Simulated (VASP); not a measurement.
# WS2 (P6_3/mmc) in VASP: relaxation of cell and atoms with r2SCAN

Aim: the relaxation of cell and atoms of WS2 with r2SCAN.

Everything below comes from runs of VASP 6.6.1. Logs are shortened: lines on timing, memory, paths and dates and some standing lists are left out, and cuts for length are marked.

## (1) The crystal as given

The structure is hexagonal, space group P6_3/mmc (No. 194). The conventional cell has a = 3.180 Å, b = 3.180 Å, c = 12.500 Å, α = 90.00°, β = 90.00°, γ = 120.00°. Around W (site symmetry -6m2) lie 6 S at 2.41 Å. Around S (site symmetry 3m) lie 3 W at 2.41 Å.

## (2) Relaxation of cell and atoms, r2SCAN

Contents of INCAR:

```
  PREC = Accurate
  ENCUT = 600
  EDIFF = 1E-7
  ISMEAR = 0
  SIGMA = 0.02
  LREAL = False
  LASPH = True
  NELM = 100
  ALGO = Normal
  ISIF = 3
  LWAVE = False
  LCHARG = False
  METAGGA = R2SCAN
  LMIXTAU = True
  IBRION = 2
  NSW = 80
  EDIFFG = -0.004
```

Contents of KPOINTS:

```
regular mesh
0
Gamma
  9 9 3
```

Contents of POSCAR:

```
WS2
1.0
    3.1800000000      0.0000000000      0.0000000000
   -1.5900000000      2.7539607800      0.0000000000
    0.0000000000      0.0000000000     12.5000000000
W S
2 4
Direct
    0.3333333300      0.6666666700      0.2500000000
    0.6666666700      0.3333333300      0.7500000000
    0.3333333300      0.6666666700      0.6250000000
    0.6666666700      0.3333333300      0.1250000000
    0.3333333300      0.6666666700      0.8750000000
    0.6666666700      0.3333333300      0.3750000000
```

Potentials or basis: VASP PAW PBE potentials, release 64 (W_sv, S).

Launch:

```sh
$ cat potpaw_PBE.64/W_sv/POTCAR potpaw_PBE.64/S/POTCAR > POTCAR
$ mpirun -np 1 vasp_std > vasp.out
```

OUTCAR:

```text
PREC = Accurate
   ENCUT = 600
   EDIFF = 1E-7
   ISMEAR = 0
   LREAL = False
   LASPH = True
   NELM = 100
   ISIF = 3
   METAGGA = R2SCAN
   IBRION = 2
   NSW = 80
   EDIFFG = -0.004

 ion  position               nearest neighbor table
   1  0.333  0.667  0.250-   4 2.41   6 2.41   4 2.41   6 2.41   4 2.41   6 2.41
   2  0.667  0.333  0.750-   3 2.41   5 2.41   3 2.41   5 2.41   3 2.41   5 2.41
   3  0.333  0.667  0.625-   2 2.41   2 2.41   2 2.41
   4  0.667  0.333  0.125-   1 2.41   1 2.41   1 2.41
   5  0.333  0.667  0.875-   2 2.41   2 2.41   2 2.41
   6  0.667  0.333  0.375-   1 2.41   1 2.41   1 2.41

  LATTYP: Found a hexagonal cell.
 ALAT       =     3.1800000000
 C/A-ratio  =     3.9308176101

  Lattice vectors:

 A1 = (   3.1800000000,   0.0000000000,   0.0000000000)
 A2 = (  -1.5900000000,   2.7539607800,   0.0000000000)
 A3 = (   0.0000000000,   0.0000000000,  12.5000000000)

Analysis of symmetry for initial positions (statically):
=====================================================================
 Subroutine PRICEL returns:
 Original cell was already a primitive cell.

 Routine SETGRP: Setting up the symmetry group for a
 hexagonal supercell.

 Subroutine GETGRP returns: Found 24 space group operations
 (whereof 12 operations were pure point group operations)
 out of a pool of 24 trial point group operations.

The static configuration has the point symmetry D_3d.
 The point group associated with its full space group is D_6h.

Analysis of symmetry for dynamics (positions and initial velocities):
=====================================================================
 Subroutine PRICEL returns:
 Original cell was already a primitive cell.

 Routine SETGRP: Setting up the symmetry group for a
 hexagonal supercell.

 Subroutine GETGRP returns: Found 24 space group operations
 (whereof 12 operations were pure point group operations)
 out of a pool of 24 trial point group operations.

The dynamic configuration has the point symmetry D_3d.
 The point group associated with its full space group is D_6h.

 Subroutine INISYM returns: Found 24 space group operations
 (whereof 12 operations are pure point group operations),
 and found     1 'primitive' translations

----------------------------------------------------------------------------------------

                                     Primitive cell

  volume of cell :     109.4699

  direct lattice vectors                    reciprocal lattice vectors
     3.180000000  0.000000000  0.000000000     0.314465409  0.181556689  0.000000000
    -1.590000000  2.753960780  0.000000000     0.000000000  0.363113377  0.000000000
     0.000000000  0.000000000 12.500000000     0.000000000  0.000000000  0.080000000

  length of vectors
     3.180000000  3.179999997 12.500000000     0.363113377  0.363113377  0.080000000

  position of ions in fractional coordinates (direct lattice)
     0.333333330  0.666666670  0.250000000
     0.666666670  0.333333330  0.750000000
     0.333333330  0.666666670  0.625000000
     0.666666670  0.333333330  0.125000000
     0.333333330  0.666666670  0.875000000
     0.666666670  0.333333330  0.375000000

  ion indices of the primitive-cell ions
   primitive index   ion index
                 1           1
                 2           2
                 3           3
                 4           4
                 5           5
                 6           6

----------------------------------------------------------------------------------------

 KPOINTS: regular mesh

Automatic generation of k-mesh.
 Grid dimensions read from file:
 generate k-points for:    9    9    3

 Generating k-lattice:

  Cartesian coordinates                     Fractional coordinates (reciprocal lattice)
     0.034940601  0.020172965  0.000000000     0.111111111 -0.000000000  0.000000000
     0.000000000  0.040345931  0.000000000     0.000000000  0.111111111  0.000000000
     0.000000000  0.000000000  0.026666667     0.000000000  0.000000000  0.333333333

  Length of vectors
     0.040345931  0.040345931  0.026666667

  Shift w.r.t. Gamma in fractional coordinates (k-lattice)
     0.000000000  0.000000000  0.000000000

 Subroutine IBZKPT returns following result:
 ===========================================

 Found     24 irreducible k-points:

 Following reciprocal coordinates:
            Coordinates               Weight
  0.000000  0.000000  0.000000      1.000000
  0.111111 -0.000000  0.000000      6.000000
  0.222222 -0.000000  0.000000      6.000000
  0.333333 -0.000000  0.000000      6.000000
  0.444444 -0.000000  0.000000      6.000000
  0.111111  0.111111  0.000000      6.000000
[... 16 lines left out ...]
  0.333333  0.222222  0.333333     24.000000
  0.333333  0.333333  0.333333      4.000000
   k-points           NKPTS =     24   k-points in BZ     NKDIM =     24   number of bands    NBANDS=     31
   number of dos      NEDOS =    301   number of ions     NIONS =      6
   total plane-waves  NPLWV =  78400
   dimension x,y,z NGX =    28 NGY =   28 NGZ =  100
   dimension x,y,z NGXF=    56 NGYF=   56 NGZF=  200
   ions per type =               2   4
   NGX,Y,Z   is equivalent  to a cutoff of  14.64, 14.64, 13.30 a.u.
   NGXF,Y,Z  is equivalent  to a cutoff of  29.28, 29.28, 26.60 a.u.
 SYSTEM =  unknown system
   PREC   = accura    normal or accurate (medium, high low for compatibility)
   ISTART =      0    job   : 0-new  1-cont  2-samecut
   ICHARG =      2    charge: 1-file 2-atom 10-const
   ISPIN  =      1    spin polarized calculation?
   LNONCOLLINEAR =      F non collinear calculations
   LSORBIT =      F    spin-orbit coupling
   LASPH  =      T    aspherical Exc in radial PAW
   ENCUT  =  600.0 eV  44.10 Ry    6.64 a.u.   6.35  6.35 24.97*2*pi/ulx,y,z
   NELM   =    100;   NELMIN=  2; NELMDL= -5     # of ELM steps
   EDIFF  = 0.1E-06   stopping-criterion for ELM
   LREAL  =      F    real-space projection
   EDIFFG = -.4E-02   stopping-criterion for IOM
   NSW    =     80    number of steps for IOM
   IBRION =      2    ionic relax: 0-MD 1-quasi-New 2-CG
   NFREE  =      1    steps in history (QN), initial steepest desc. (CG)
   ISIF   =      3    stress and relaxation
   ISYM   =      2    0-nonsym 1-usesym 2-fastsym
   POTIM  = 0.5000    time-step for ionic-motion
   TEBEG  =    0.0;   TEEND  =   0.0 temperature during run
   PSTRESS=    0.0 pullay stress
   NELECT =      52.0000    total number of electrons
   NUPDOWN=      -1.0000    fix difference up-down
   EMIN   =  10.00;   EMAX   =-10.00  energy-range for DOS
   EFERMI =   0.00;   METHOD = LEGACY
   ISMEAR =     0;   SIGMA  =   0.02  broadening in eV -4-tet -1-fermi 0-gaus
   EFERMI_NEDOS =   21; number of points for ismear=-14 and -15
   IALGO  =     38    algorithm
   IMIX   =      4    mixing-type and parameters
     AMIX     =   0.40;   BMIX     =  1.00
     AMIX_MAG =   1.60;   BMIX_MAG =  1.00
  volume/ion in A,a.u.               =      18.24       123.12
  Fermi-wavevector in a.u.,A,eV,Ry     =   1.277353  2.413847 22.199689  1.631631
  Thomas-Fermi vector in A             =   2.409958
   LORBIT       =      0    0 simple, 1 ext, 2 COOP (PROOUT), +10 PAW based schemes
   METAGGA = R2SCAN    functional components
   LHFCALC =     F    Hartree Fock is set to
   AEXX    =    0.0000 exact exchange contribution
   IVDW    =     0    specifies the selected vdW correction
   LEPSILON=     F    determine dielectric tensor
   LRPA    =     F    only Hartree local field effects (RPA)
 conjugate gradient relaxation of ions
 non-spin polarized calculation
 Gauss-broadening in eV      SIGMA  =   0.02
  energy-cutoff  :      600.00
  volume of cell :      109.47
 maximum number of plane-waves:      3679
 NGX is ok and might be reduce to    28
   NGX = 13   NGY = 13   NGZ = 49

--------------------------------------- Ionic step        1  -------------------------------------------

 number of electron      51.9999998 magnetization

 Free energy of the ion-electron system (eV)
  ---------------------------------------------------
  ext. energy  EPLUGINS =         0.00000000
  ---------------------------------------------------
  free energy    TOTEN  =      -140.14793961 eV

  energy without entropy =     -140.14793961  energy(sigma->0) =     -140.14793961

------------------------ aborting loop because EDIFF is reached ----------------------------------------

  FORCE on cell =-STRESS in cart. coord.  units (eV):
  Direction    XX          YY          ZZ          XY          YZ          ZX
  --------------------------------------------------------------------------------------
  -------------------------------------------------------------------------------------
  Total        0.2434184      0.2434184      0.4302341      0.0000000      0.0000000      0.0000000
  in kB        3.5626163      3.5626163      6.2968089      0.0000000      0.0000000      0.0000000
  external PRESSURE =       4.4740138 kB  Pullay stress =       0.0000000 kB
[... 101 lines left out ...]
  FREE ENERGIE OF THE ION-ELECTRON SYSTEM (eV)
  ---------------------------------------------------
  free  energy   TOTEN  =      -140.1510891308 eV

  energy  without entropy=     -140.1510891308  energy(sigma->0) =     -140.15108913

[... ionic steps 4 to 12 ...]

--------------------------------------- Ionic step       13  -------------------------------------------

 number of electron      52.0000003 magnetization

------------------------ aborting loop because EDIFF is reached ----------------------------------------

  FORCE on cell =-STRESS in cart. coord.  units (eV):
  Direction    XX          YY          ZZ          XY          YZ          ZX
  --------------------------------------------------------------------------------------
  -------------------------------------------------------------------------------------
  Total        0.0662376      0.0662376      0.0122818      0.0000000      0.0000000     -0.0000000
  in kB        0.9294614      0.9294614      0.1723416      0.0000000      0.0000000     -0.0000000
  external PRESSURE =       0.6770881 kB  Pullay stress =       0.0000000 kB
[... 65 lines left out ...]
  energy  without entropy=     -140.1672542132  energy(sigma->0) =     -140.16725421

--------------------------------------- Ionic step       15  -------------------------------------------

 number of electron      52.0000003 magnetization

 Free energy of the ion-electron system (eV)
  ---------------------------------------------------
  ext. energy  EPLUGINS =         0.00000000
  ---------------------------------------------------
  free energy    TOTEN  =      -140.16728671 eV

  energy without entropy =     -140.16728671  energy(sigma->0) =     -140.16728671

 E-fermi :   6.5611     XC(G=0): -11.1519

 val. band max:        6.3451512378   @ k =   0.0000   0.0000   0.0000
 cond. band min:       7.7204082898   @ k =   0.3333   0.3333   0.0000
 fundamental gap:      1.3752570520
 Fermi energy:         6.5610939744

 k-point     1 :       0.0000    0.0000    0.0000
  band No.  band energies     occupation
      1     -70.1565      2.00000
      2     -70.1565      2.00000
      3     -33.7429      2.00000
      4     -33.7429      2.00000
      5     -33.5904      2.00000
      6     -33.5904      2.00000
[... 838 lines left out ...]
  FREE ENERGIE OF THE ION-ELECTRON SYSTEM (eV)
  ---------------------------------------------------
  free  energy   TOTEN  =      -140.1672867069 eV

  energy  without entropy=     -140.1672867069  energy(sigma->0) =     -140.16728671

 reached required accuracy - stopping structural energy minimisation
```

Wall time 41 min (1 thread of Intel Xeon 6975P-C (Granite Rapids), shared host); peak memory 0.36 GiB.

What came out:

```yaml
Free_energy: -140.1673 eV
Relaxed_volume: 19.05 Å³/atom
Relaxed_cell: a = 3.183 Å, b = 3.183 Å, c = 13.023 Å, α = 90.00°, β = 90.00°, γ = 120.00°
Space_group_after_relaxing_to_0.05_Å: P6_3/mmc (No. 194)
Energy_gained_by_relaxing: 3.2 meV/atom
Ionic_steps: 15
Pressure_after_relaxing: 0.0 GPa
Band_gap_on_the_k_mesh: 1.38 eV, indirect (least direct gap 1.87 eV)
```

Step by step:
```tsv
step	energy change (eV)	largest force (eV/Å)	pressure (GPa)	volume (Å³)
1	0.0000	0.0943	0.45	109.47
2	-0.0028	0.1476	-0.31	110.28
3	-0.0031	0.1759	-0.70	110.71
4	-0.0043	0.1577	-0.65	110.82
5	-0.0071	0.1043	-0.49	111.14
6	-0.0106	0.0044	-0.17	111.78
7	-0.0085	0.2269	0.53	113.06
8	-0.0112	0.0813	0.08	112.21
9	-0.0140	0.0620	0.05	112.57
10	-0.0188	0.0052	-0.02	113.65
11	-0.0193	0.0187	-0.03	114.10
12	-0.0193	0.0209	-0.04	114.14
13	-0.0193	0.0023	0.07	114.18
14	-0.0193	0.0010	0.08	114.18
15	-0.0193	0.0007	0.02	114.29
```

Final structure:
```yaml
crystal:
  lattice:
    - [3.18331, 0.00000, 0.00000]
    - [-1.59166, 2.75683, 0.00000]
    - [0.00000, 0.00000, 13.02299]
  atoms:
    - { symbol: W, position: [0.33333, 0.66667, 0.25000] }
    - { symbol: W, position: [0.66667, 0.33333, 0.75000] }
    - { symbol: S, position: [0.33333, 0.66667, 0.63023] }
    - { symbol: S, position: [0.66667, 0.33333, 0.13023] }
    - { symbol: S, position: [0.33333, 0.66667, 0.86977] }
    - { symbol: S, position: [0.66667, 0.33333, 0.36977] }
```

Caveat: the PAW data sets were made with another functional, which shifts forces and pressure a little; spin-orbit coupling is left out, which moves the levels of the heavy elements; an odd mesh through Γ misses points on the zone boundary, where band edges often lie. Zero-point motion and thermal expansion aren't in these numbers.
